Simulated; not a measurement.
CdAu

```xyz
2
Lattice="3.3400 0.0000 0.0000 0.0000 3.3400 0.0000 0.0000 0.0000 3.3400" Properties=species:S:1:pos:R:3 pbc="T T T"
Cd    1.6700    1.6700    1.6700
Au    0.0000    0.0000    0.0000
```

Atoms are numbered in the order listed.

The cell is a measured one (Crystallography Open Database entry 9008803); the temperature and pressure of the measurement aren't taken into account, and nothing was relaxed. It was measured hot, at 673 K.

Spin–orbit coupling is left out, though it moves levels of the heavy atoms by tenths of an eV or more.

Levels of theory: DFT, PBE, all-electron LAPW, scalar-relativistic; DFT, PBE, PAW with the program's default frozen-core files, scalar-relativistic.

For LAPW: a Γ-centred 10×10×10 k mesh, Fermi–Dirac smearing of 0.03 eV, basis error target 0.5 meV/atom, no spin polarisation. PAW takes a cutoff of 420 eV at this cell. The runs share mesh, smearing and spin set-up. Values come from LAPW unless marked.

* Band gap: none: with an odd electron count and no spin polarisation the bands can't all be full, a metal in this set-up (spin order or a larger cell could open a gap)
* Löwdin charges (with 0.61 e of the cell spilling out of the atomic basis, so their sizes and signs hang on that basis): Cd1 0.81, Au2 -0.20 e
* Volume per atom: 18.63 Å³

Question: Pressure at this cell: what does the calculation give?

Answer: 4.35 GPa.

Question: Give the computed value. Density of states at the Fermi level (0.2 eV bin).

Answer: 0.52 states/eV per cell.

Question: Predict this quantity. Bader charges (from the PAW run).

Answer: Cd1 +0.52, Au2 -0.52 e.

Time and hardware: of two timed runs behind this (inputs of 2 atoms), the shorter took 8.3 s of wall time and the longer 8.8 s, on one thread (processor not recorded). The program was a development build.
